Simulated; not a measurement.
# LaGaO3 (R-3c): the equilibrium volume, part 2 of 2

Aim: the volume at which the pressure of LaGaO3 (R-3c) vanishes.

DFT PBE+U (U_eff = 4 eV on O 2p), scalar-relativistic, plane waves, PAW. Earlier steps stand in the parts before.

### Step 3. Relaxing cell and atoms

Input file input.yaml:

```yaml
crystal:
  lattice:
    - [2.78065723, 1.6054132, 4.49247613]
    - [-2.78065723, 1.6054132, 4.49247613]
    - [0.0, -3.2108264, 4.49247613]
  atoms:
    - { symbol: La, position: [0.25, 0.25, 0.25] }
    - { symbol: La, position: [0.75, 0.75, 0.75] }
    - { symbol: Ga, position: [0.0, 0.0, 0.0] }
    - { symbol: Ga, position: [0.5, 0.5, 0.5] }
    - { symbol: O, position: [0.8048, 0.6952, 0.25] }
    - { symbol: O, position: [0.25, 0.8048, 0.6952] }
    - { symbol: O, position: [0.6952, 0.25, 0.8048] }
    - { symbol: O, position: [0.1952, 0.3048, 0.75] }
    - { symbol: O, position: [0.75, 0.1952, 0.3048] }
    - { symbol: O, position: [0.3048, 0.75, 0.1952] }
basis:
  ecutwfc: 420
kpoints:
  mp_grid: { grid: [6, 6, 6] }
hamiltonian:
  xc: pbe
  hubbard: { sites: [{ species: O, l: p, u_eff: 4.0 }] }
scf:
  occupations: { method: gaussian, width: 0.02 }
output:
  forces: true
  stress: true
  eigenvalues: true
  write_density: true
  write_potential: true
  elf: true
  volumetric_format: npy
relax:
  adjacent_minimum: "off"
  f_tol: 0.005
  max_steps: 80
  cell: { stress_tol: 0.05 }
```

The run is started by

```sh
$ dft run input.yaml --threads 8 --pin off --max-ram 14336MiB --backend cpu --events-out ev --progress --plain --runs-dir out
```

What it wrote:

```text
Warning: RAYON_NUM_THREADS=8 ignored (pool sized by the plan → 8); use --threads N
La: projections on atomic orbitals take those of the free atom [Kr 4d10] 4f0 5s2 5p6 5d1 6s2, of charge +0.00 (hamiltonian.pseudopotentials.projection_atoms); the dataset's partial waves leave at most 1.9e-5 of an orbital's norm unspanned inside its sphere
Ga: projections on atomic orbitals take those of the free atom [Ar] 3d10 4s2 4p1, of charge +0.00 (hamiltonian.pseudopotentials.projection_atoms); the dataset's partial waves leave at most 1.1e-6 of an orbital's norm unspanned inside its sphere
O: projections on atomic orbitals take those of the free atom [He] 2s2 2p4, of charge +0.00 (hamiltonian.pseudopotentials.projection_atoms); the dataset's partial waves leave at most 1.9e-8 of an orbital's norm unspanned inside its sphere
Engine: dft, aarch64-unknown-linux-gnu
Pseudopotentials: kind: paw
Pseudopotential: La, paw, valence charge 11, recommended cutoff 420 eV (normal), La.paw
Pseudopotential: Ga, paw, valence charge 13, recommended cutoff 420 eV (normal), Ga.paw
Pseudopotential: O, paw, valence charge 6, recommended cutoff 420 eV (normal), O.paw
Functional definition: PBE
  parameter kappa = 0.804
  parameter beta = 0.06672455060314922
  exchange = pbe_x(kappa = kappa, mu = beta*pi^2/3)
  correlation = pbe_c(beta = beta)
Crystal: 10 atoms, lattice volume = 120.329 Å³
Basis set: ecut = 420 eV, 2379 PW (Γ), exchange–correlation on 80×80×80 points (8 copies of the dense FFT grid, shifted against one another)
Bands: 52, of which v1, the nominal top of the filled ones, is band 42 counted from 1 (41 counted from 0)
Symmetry: 12 space group operations
Space group: R-3c (ITA 167), of the structure as read, at distance tolerance 4.9e-5 Å
k-points: 32 of 216
Non-local potential: La, projectors of the file, l = 0: 3, l = 1: 2, l = 2: 2, l = 3: 3
Non-local potential: Ga, projectors of the file, l = 0: 2, l = 1: 2, l = 2: 3, l = 3: 1
Non-local potential: O, projectors of the file, l = 0: 2, l = 1: 2, l = 2: 1
PAW form: soft (Blöchl's): semilocal exchange-correlation on the pseudo side does not see the compensation charge
PAW one-centre angular grid: La, 590 points (default); XC on 64 Gauss nodes
PAW one-centre angular grid: Ga, 590 points (default); XC on 64 Gauss nodes
PAW one-centre angular grid: O, 110 points (default); XC on 64 Gauss nodes
Initial density: superposition of atomic densities (chi_scale 0.1, normalization cell, long waves of neutral atoms under a Hubbard term (reshape's long-wave potential 0.00 eV rms, cloud 2.73 Å wide))
Initial wavefunctions: pseudopotential atomic-orbital guess
Functional: x = pbe(κ = 0.804, μ = 0.2195149727645171), c = pbe(β = 0.06672455060314922)
SCF iter   1: F=—  HF=-23471.062519 eV  |F-HF|=—  |Δ(HF+E_count)|=         —  Δρ=6.91e-2  dr2=3.32e0  ethr=3.10e-3  ⟨swp⟩=4.2  Hψ=6204  notcnv=0
preconditioner: auto → Resta (q_TF=auto, 2.570 Å⁻¹)  ε∞=7.3  [insulator: Δε(μ)=3.422 eV  Ē_g=12.067 eV  σ=0.020 eV  W_gap=1.00  n_scr=26 (ndim 8)  ℏωp=30.3 eV  f_vac=0.000  D(μ)=0.00/eV (n_scr^D=0)  ε∞_Penn≈7.3]
SCF iter   2: F=—  HF=-23472.090406 eV  |F-HF|=—  |Δ(HF+E_count)|=    1.03e0  Δρ=3.78e-2  dr2=1.13e0  ethr=3.10e-3  ⟨swp⟩=3.3  Hψ=3151  notcnv=0  defer=3
SCF iter   3: F=—  HF=-23472.578927 eV  |F-HF|=—  |Δ(HF+E_count)|=   4.89e-1  Δρ=1.50e-2  dr2=1.43e-1  ethr=1.35e-3  ⟨swp⟩=3.8  Hψ=3723  notcnv=0  defer=7
SCF iter   4: F=—  HF=-23472.509274 eV  |F-HF|=—  |Δ(HF+E_count)|=   6.97e-2  Δρ=4.18e-3  dr2=1.26e-2  ethr=1.70e-4  ⟨swp⟩=3.4  Hψ=3530  notcnv=0  defer=11
SCF iter   5: F=—  HF=-23472.517676 eV  |F-HF|=—  |Δ(HF+E_count)|=   8.40e-3  Δρ=1.08e-3  dr2=1.19e-3  ethr=1.50e-5  ⟨swp⟩=3.0  Hψ=3245  notcnv=0  defer=12
SCF iter   6: F=—  HF=-23472.517828 eV  |F-HF|=—  |Δ(HF+E_count)|=   1.52e-4  Δρ=4.05e-4  dr2=9.41e-5  ethr=1.42e-6  ⟨swp⟩=2.2  Hψ=3301  notcnv=0  defer=10
SCF iter   7: F=—  HF=-23472.517871 eV  |F-HF|=—  |Δ(HF+E_count)|=   4.33e-5  Δρ=1.15e-4  dr2=1.10e-5  ethr=1.12e-7  ⟨swp⟩=2.0  Hψ=3001  notcnv=0  defer=10
SCF iter   8: F=—  HF=-23472.517889 eV  |F-HF|=—  |Δ(HF+E_count)|=   1.77e-5  Δρ=2.42e-5  dr2=7.47e-7  ethr=1.31e-8  ⟨swp⟩=2.0  Hψ=2965  notcnv=0  defer=10
SCF iter   9: F=-23472.517889 eV  HF=-23472.517889 eV  |F-HF|=3.70e-9  |Δ(HF+E_count)|=   3.17e-7  Δρ=4.46e-6  dr2=3.29e-8  ethr=1.19e-10  ⟨swp⟩=12.8  Hψ=13224  notcnv=0
SCF 1 converged in 9 iterations: F = -23472.517889 eV  dr2 = 3.29e-8
relax step   1: F+E_penalty+E_count = -23472.51788946 eV  Δ(F+E_penalty+E_count) = +0.000e0 eV  max|allowed force component| = 1.542e-1 eV/Å  Δτ_max = 0.0000 Å  P = -0.079 GPa  Ω = 120.329 Å³  (9 SCF iters, dr2 threshold 1.00e-7 eV, accepted)
Crystal: 10 atoms, lattice volume = 119.922 Å³
Basis set: ecut = 420 eV, 2355 PW (Γ), exchange–correlation on 80×80×80 points (8 copies of the dense FFT grid, shifted against one another)
Initial density: handed on by an earlier stage of this run
Initial wavefunctions: those handed on with the density
iter 1 solved again at ethr=7.71e-6 eV; its pass at ethr=3.10e-3 eV (dr2=6.48e-3 eV) is discarded
SCF iter   1: F=—  HF=-23472.535572 eV  |F-HF|=—  |Δ(HF+E_count)|=         —  Δρ=2.67e-3  dr2=6.49e-3  ethr=7.71e-6  ⟨swp⟩=2.0  Hψ=7136  notcnv=0
preconditioner: auto → Resta (q_TF=auto, 2.571 Å⁻¹)  ε∞=5.8  [insulator: Δε(μ)=4.489 eV  Ē_g=14.118 eV  σ=0.020 eV  W_gap=1.00  n_scr=26 (ndim 8)  ℏωp=31.1 eV  f_vac=0.000  D(μ)=0.00/eV (n_scr^D=0)  ε∞_Penn≈5.8]
SCF iter   2: F=—  HF=-23472.534766 eV  |F-HF|=—  |Δ(HF+E_count)|=   8.06e-4  Δρ=1.52e-3  dr2=2.33e-3  ethr=7.71e-6  ⟨swp⟩=2.4  Hψ=2014  notcnv=0
SCF iter   3: F=—  HF=-23472.534429 eV  |F-HF|=—  |Δ(HF+E_count)|=   3.37e-4  Δρ=4.94e-4  dr2=2.45e-4  ethr=2.77e-6  ⟨swp⟩=2.0  Hψ=2275  notcnv=0
SCF iter   4: F=—  HF=-23472.534385 eV  |F-HF|=—  |Δ(HF+E_count)|=   4.39e-5  Δρ=1.20e-4  dr2=7.79e-6  ethr=2.92e-7  ⟨swp⟩=2.0  Hψ=3008  notcnv=0
SCF iter   5: F=-23472.534390 eV  HF=-23472.534391 eV  |F-HF|=4.96e-7  |Δ(HF+E_count)|=   5.64e-6  Δρ=2.85e-5  dr2=4.51e-7  ethr=1.19e-9  ⟨swp⟩=13.2  Hψ=16274  notcnv=0
SCF 2 converged in 5 iterations: F = -23472.534390 eV  dr2 = 4.51e-7
relax step   2: F+E_penalty+E_count = -23472.53439043 eV  Δ(F+E_penalty+E_count) = -1.650e-2 eV  max|allowed force component| = 7.051e-2 eV/Å  Δτ_max = 0.0235 Å  P = +0.863 GPa  Ω = 119.922 Å³  energy of the carried Pulay correction = +1.634e-3 eV  (5 SCF iters, dr2 threshold 1.00e-6 eV, accepted)
Crystal: 10 atoms, lattice volume = 121.882 Å³
Basis set: ecut = 420 eV, 2403 PW (Γ), exchange–correlation on 80×80×80 points (8 copies of the dense FFT grid, shifted against one another)
iter 1 solved again at ethr=2.61e-5 eV; its pass at ethr=3.10e-3 eV (dr2=2.19e-2 eV) is discarded
SCF iter   1: F=—  HF=-23472.528044 eV  |F-HF|=—  |Δ(HF+E_count)|=         —  Δρ=5.10e-3  dr2=2.19e-2  ethr=2.61e-5  ⟨swp⟩=1.8  Hψ=8378  notcnv=0
preconditioner: auto → Resta (q_TF=auto, 2.564 Å⁻¹)  ε∞=5.8  [insulator: Δε(μ)=4.272 eV  Ē_g=14.114 eV  σ=0.020 eV  W_gap=1.00  n_scr=26 (ndim 8)  ℏωp=30.8 eV  f_vac=0.000  D(μ)=0.00/eV (n_scr^D=0)  ε∞_Penn≈5.8]
SCF iter   2: F=—  HF=-23472.524590 eV  |F-HF|=—  |Δ(HF+E_count)|=   3.45e-3  Δρ=2.33e-3  dr2=4.37e-3  ethr=2.61e-5  ⟨swp⟩=2.9  Hψ=2610  notcnv=0
SCF iter   3: F=—  HF=-23472.524330 eV  |F-HF|=—  |Δ(HF+E_count)|=   2.60e-4  Δρ=9.76e-4  dr2=1.04e-3  ethr=5.20e-6  ⟨swp⟩=1.7  Hψ=1750  notcnv=0
SCF iter   4: F=—  HF=-23472.524273 eV  |F-HF|=—  |Δ(HF+E_count)|=   5.74e-5  Δρ=1.38e-4  dr2=9.27e-6  ethr=1.23e-6  ⟨swp⟩=2.0  Hψ=2269  notcnv=0
SCF iter   5: F=—  HF=-23472.524284 eV  |F-HF|=—  |Δ(HF+E_count)|=   1.10e-5  Δρ=2.27e-5  dr2=4.43e-7  ethr=1.19e-9  ⟨swp⟩=14.0  Hψ=16700  notcnv=0
SCF iter   6: F=-23472.524284 eV  HF=-23472.524284 eV  |F-HF|=9.84e-9  |Δ(HF+E_count)|=   5.54e-7  Δρ=5.22e-6  dr2=2.40e-8  ethr=5.28e-10  ⟨swp⟩=6.8  Hψ=11487  notcnv=0
SCF 3 converged in 6 iterations: F = -23472.524284 eV  dr2 = 2.40e-8
relax step   3: F+E_penalty+E_count = -23472.52428437 eV  Δ(F+E_penalty+E_count) = +1.011e-2 eV  max|allowed force component| = 5.997e-2 eV/Å  Δτ_max = 0.0371 Å  P = -1.470 GPa  Ω = 121.882 Å³  energy of the carried Pulay correction = -6.182e-3 eV  (6 SCF iters, dr2 threshold 1.00e-6 eV, rejected (line search))
[... 13 lines left out ...]
relax step   4: F+E_penalty+E_count = -23472.53787750 eV  Δ(F+E_penalty+E_count) = -3.487e-3 eV  max|allowed force component| = 4.270e-3 eV/Å  Δτ_max = 0.0186 Å  P = +0.087 GPa  Ω = 120.619 Å³  energy of the carried Pulay correction = -1.161e-3 eV  (9 SCF iters, accepted)
[... 8 lines left out ...]
relax step   5: F+E_penalty+E_count = -23472.53762895 eV  Δ(F+E_penalty+E_count) = +2.486e-4 eV  max|allowed force component| = 2.441e-4 eV/Å  Δτ_max = 0.0012 Å  P = +0.001 GPa  Ω = 120.690 Å³  energy of the carried Pulay correction = -1.444e-3 eV  (4 SCF iters, dr2 threshold 3.05e-8 eV, accepted)
Initial wavefunctions: pseudopotential atomic-orbital guess (no wavefunctions were taken with the density)
iter 1 solved again at ethr=2.81e-9 eV; its pass at ethr=3.10e-3 eV (dr2=2.36e-6 eV) is discarded
SCF iter   1: F=—  HF=-23472.538603 eV  |F-HF|=—  |Δ(HF+E_count)|=         —  Δρ=1.67e-4  dr2=8.31e-7  ethr=2.81e-9  ⟨swp⟩=7.1  Hψ=13868  notcnv=0
preconditioner: auto → Resta (q_TF=auto, 2.568 Å⁻¹)  ε∞=5.8  [insulator: Δε(μ)=4.387 eV  Ē_g=14.204 eV  σ=0.020 eV  W_gap=1.00  n_scr=26 (ndim 8)  ℏωp=31.0 eV  f_vac=0.000  D(μ)=0.00/eV (n_scr^D=0)  ε∞_Penn≈5.8]
SCF iter   2: F=—  HF=-23472.538799 eV  |F-HF|=—  |Δ(HF+E_count)|=   1.97e-4  Δρ=8.47e-5  dr2=2.23e-7  ethr=9.89e-10  ⟨swp⟩=2.2  Hψ=2916  notcnv=0
SCF iter   3: F=—  HF=-23472.538866 eV  |F-HF|=—  |Δ(HF+E_count)|=   6.67e-5  Δρ=9.11e-6  dr2=2.26e-8  ethr=2.65e-10  ⟨swp⟩=2.9  Hψ=3225  notcnv=0
SCF iter   4: F=—  HF=-23472.538867 eV  |F-HF|=—  |Δ(HF+E_count)|=   5.12e-7  Δρ=9.45e-7  dr2=3.88e-10  ethr=2.69e-11  ⟨swp⟩=2.0  Hψ=2937  notcnv=0
SCF iter   5: F=-23472.538867 eV  HF=-23472.538867 eV  |F-HF|=1.96e-10  |Δ(HF+E_count)|=   3.16e-9  Δρ=3.15e-7  dr2=7.47e-11  ethr=1.00e-12  ⟨swp⟩=6.4  Hψ=8536  notcnv=0
SCF 6 converged in 5 iterations: F = -23472.538867 eV  dr2 = 7.47e-11
relax step   6: F+E_penalty+E_count = -23472.53886669 eV  Δ(F+E_penalty+E_count) = -1.238e-3 eV  max|allowed force component| = 2.416e-4 eV/Å  Δτ_max = 0.0000 Å  P = +0.020 GPa  Ω = 120.690 Å³  stress off target by 2.52e-2 GPa  SCF on the basis re-selected at this cell (its energy is not comparable with the rows above)  (5 SCF iters)
basis re-selected at this cell: Δ(F+E_penalty+E_count) = -1.238e-3 eV, ΔP = +0.019 GPa vs the last step (what re-selecting the basis moved, of the pressure what is left beyond the Pulay correction that the steps carried, after the strain that the cell walked since its last selection, with what the two solves' SCF thresholds leave and, on support functions, any second-order correction that the steps lacked; it is no measure of the basis error at this ecutwfc). This SCF's stress stands 2.52e-2 GPa from its target on what of the cell is left free (relax.cell.stress_tol is 5.00e-2 GPa) and its largest allowed force component is 2.42e-4 eV/Å (relax.f_tol is 5.00e-3 eV/Å): within both
SCF converged after 5 iterations
Free energy (F): -23472.538867 eV
Harris-Foulkes:  -23472.538867 eV  (|F-HF|=1.96e-10)
Internal energy: -23472.538867 eV  (E = F + TS)
E sigma→0 (E₀):  -23472.538867 eV
Fermi energy:    12.242348 eV
--- Per-component energies (eV) ---
  E_band       = 75.163722
  E_kinetic    = 1678.296905
  E_local      = -6003.180026  (includes V_loc(G=0)·N_el)
  E_nonlocal   = 1351.146992
  E_hartree    = 2638.653162
  E_xc         = -859.706862
  E_vxc        = -977.538634  (∫ρ·V_xc dr)
  E_hubbard    = 9.543856  (on-site DFT+U / exact-exchange correction)
  E_vhub       = -41.486954  (the Hubbard potential's part of the band-sum identity)
  E_paw        = -15786.415855  (= ΣΔE_a)
  E_vpaw       = -1209.395898  (= ΣTr[D̂ρ^β])
  E_aug_tail   = 0.014737  (compensation charges beyond the density's cutoff)
  E_ewald      = -6500.891776
  E_smearing   = -0.000000  (= −TS)
  E_closure    = -0.000000  (closes the sum)
  Σ components = -23472.538867   (vs F -23472.538867, Δ=0.00e0)
--- Forces (eV/Å), atoms counted from 1 ---
  atom   1  La     0.00000000    -0.00000000     0.00000000
  atom   2  La    -0.00000000    -0.00000000     0.00000000
  atom   3  Ga     0.00000000     0.00000000     0.00000000
  atom   4  Ga     0.00000000     0.00000000    -0.00000000
  atom   5  O     -0.00024164     0.00000000     0.00000000
  atom   6  O      0.00012082    -0.00020926     0.00000000
  atom   7  O      0.00012082     0.00020926     0.00000000
  atom   8  O      0.00024164     0.00000000     0.00000000
  atom   9  O     -0.00012082     0.00020926     0.00000000
  atom  10  O     -0.00012082    -0.00020926    -0.00000000
  max |Σ_I F_I| component: 7.45e-18 eV/Å
--- Stress (GPa, compression-positive) ---
        0.025192       0.000000       0.000000
        0.000000       0.025192      -0.000000
        0.000000      -0.000000       0.009887
  P = ⅓ Tr σ = 0.0201 GPa (0.201 kbar)
--- Band table (eV; the first three rows and the last of 32) ---
  k-point 0: bands = ["-19.7105", "-19.5598", "-6.3023", "-5.5958", "-5.5958", "-5.3761", "-5.3761", "-4.9839", "-3.8189", "-3.3890", "-3.3890", "-3.2638", "-2.9911", "-2.9911", "-2.0061", "-2.0061", "-1.6957", "-1.6746", "-1.6746", "-1.6699", "-1.6537", "-1.6537", "-0.6481", "-0.6481", "2.6730", "6.1835", "6.1835", "6.3673", "8.1063", "8.1697", "8.1697", "8.5081", "8.8524", "8.8524", "9.0863", "9.4155", "9.4155", "9.7516", "9.7516", "9.9091", "9.9954", "9.9954", "14.4360", "14.9308", "14.9308", "15.0250", "15.0250", "15.0529", "15.1267", "15.2417", "15.2445", "15.2954"]
  k-point 1: bands = ["-19.7004", "-19.5729", "-6.3979", "-5.7409", "-5.6244", "-5.4808", "-5.2824", "-5.0464", "-3.7066", "-3.4231", "-3.1642", "-3.1460", "-2.9368", "-2.8770", "-1.9340", "-1.9322", "-1.6968", "-1.6783", "-1.6727", "-1.6696", "-1.6656", "-1.6526", "-0.7407", "-0.7353", "2.9187", "5.7870", "6.3534", "6.5243", "7.8111", "8.0761", "8.1165", "8.4029", "8.5899", "8.8760", "9.0440", "9.3985", "9.4116", "9.4942", "9.7795", "9.7957", "9.8889", "9.9025", "14.7740", "14.9542", "14.9599", "15.0087", "15.0321", "15.0490", "15.1230", "15.1995", "15.2388", "15.2557"]
  k-point 2: bands = ["-19.6745", "-19.6040", "-6.4951", "-6.1174", "-5.6469", "-5.5712", "-5.2007", "-5.1344", "-3.5209", "-3.3928", "-2.9938", "-2.9475", "-2.6455", "-2.6243", "-1.7471", "-1.7346", "-1.7116", "-1.6993", "-1.6795", "-1.6749", "-1.6463", "-1.6295", "-1.0015", "-0.9807", "3.5402", "5.0106", "6.8155", "6.9491", "7.3688", "7.9355", "7.9522", "8.1509", "8.1653", "8.5095", "8.7874", "8.9182", "9.1162", "9.4282", "9.6772", "9.7304", "9.8883", "9.8920", "14.9689", "14.9856", "14.9976", "14.9978", "15.0682", "15.1088", "15.1601", "15.1688", "15.2039", "15.2293"]
  k-point 31: bands = ["-19.6411", "-19.6411", "-6.1905", "-6.1905", "-5.6039", "-5.6039", "-5.6039", "-5.6039", "-2.9968", "-2.9968", "-2.9968", "-2.9968", "-2.6637", "-2.6637", "-1.7304", "-1.7304", "-1.6847", "-1.6847", "-1.6847", "-1.6847", "-1.3226", "-1.3226", "-1.3226", "-1.3226", "4.4224", "4.4224", "7.6237", "7.6237", "7.6237", "7.6237", "7.6284", "7.6284", "8.3745", "8.3745", "8.3745", "8.3745", "8.9754", "8.9754", "9.5150", "9.5150", "9.5150", "9.5150", "15.0343", "15.0343", "15.0744", "15.0744", "15.0744", "15.0744", "15.1882", "15.1882", "15.2234", "15.2234"]
Occupation matrices written to <dir>
--- Relaxed structure (5 steps of the walk, 4 accepted, 1 SCFs on fresh bases) ---
  F+E_penalty+E_count = -23472.53886669 eV   max|allowed force component| = 2.416e-4 eV/Å   (the final SCF, on the basis selected at the relaxed cell)
  cell:  # Å, volume = 120.6904 Å³
    - [2.7869662751249833, 1.6090557291658178, 4.485579301150682]
    - [-2.7869662751249833, 1.6090557291658178, 4.485579301150682]
    - [-1.7526434189996343e-34, -3.2181114583316353, 4.485579301150682]
  atoms:
    - { symbol: La, position: [0.24999999999999997, 0.24999999999999997, 0.24999999999999994] }
    - { symbol: La, position: [0.7499999999999999, 0.7499999999999999, 0.7499999999999998] }
    - { symbol: Ga, position: [6.238537628457541e-20, -6.238537628457544e-20, 2.784967019394517e-35] }
    - { symbol: Ga, position: [0.49999999999999994, 0.49999999999999994, 0.4999999999999999] }
    - { symbol: O, position: [0.8125953559788317, 0.6874046440211681, 0.24999999999999994] }
    - { symbol: O, position: [0.2499999999999999, 0.8125953559788318, 0.6874046440211681] }
    - { symbol: O, position: [0.6874046440211681, 0.25, 0.8125953559788317] }
    - { symbol: O, position: [0.18740464402116822, 0.3125953559788319, 0.75] }
    - { symbol: O, position: [0.75, 0.18740464402116816, 0.3125953559788318] }
    - { symbol: O, position: [0.3125953559788319, 0.75, 0.18740464402116813] }
```

Wall time 18 s (8 threads of Arm Neoverse V1, shared host); peak memory 0.94 GiB.

The steps of the relaxation:

| step | energy from step 1 (meV/atom) | largest force component (eV/Å) | pressure (GPa) | volume (Å³/atom) |
| --- | --- | --- | --- | --- |
| 1 | 0.0 | 0.154 | -0.08 | 12.033 |
| 2 | -1.7 | 0.071 | 0.86 | 11.992 |
| 3 | -0.6 | 0.060 | -1.47 | 12.188 |
| 4 | -2.0 | 0.004 | 0.09 | 12.062 |
| 5 | -2.0 | 0.000 | 0.00 | 12.069 |
| 6 | -2.1 | 0.000 | 0.02 | 12.069 |

Step 1 is the start. Step 3 was tried and not accepted. Step 6 repeats the geometry before it on a plane-wave basis chosen anew for the final cell, which shifts the energy by -0.1 meV/atom.

Result: volume 12.069 Å³/atom, pressure 0.02 GPa, gap on the mesh 4.39 eV.

### Step 4. The cell, before and after

How the cell compares, before and after:

| cell as typed | before | after | change |
| --- | --- | --- | --- |
| a (Å) | 5.522 | 5.521 | 0 % |
| b (Å) | 5.522 | 5.521 | 0 % |
| c (Å) | 5.522 | 5.521 | 0 % |
| α (°) | 60.47 | 60.64 | +0.17° |
| β (°) | 60.47 | 60.64 | +0.17° |
| γ (°) | 60.47 | 60.64 | +0.17° |
| volume (Å³/atom) | 12.033 | 12.069 | +0.3 % |
| shortest distance (Å) | 1.983 | 1.992 | +0.5 % |
| space group | R-3c | R-3c | same |

### Step 5. Results

This closing draws on all 2 parts. Changes of volume or cell count from the first structure of part 1.

```
         quantity                                                                        value
           volume                                                               12.069 Å³/atom
         pressure                                                                     0.02 GPa
conventional cell  a = 5.574 Å, b = 5.574 Å, c = 13.457 Å, α = 90.00°, β = 90.00°, γ = 120.00°
  gap on the mesh                                                                      4.39 eV
```

Over the 2 runs shown the cell moved from 12.03 to 12.07 Å³/atom, a change of +0.3 %, where the pressure is zero within 0.02 GPa.

Spin-orbit coupling is left out, though the cell holds La; it can move the gap.
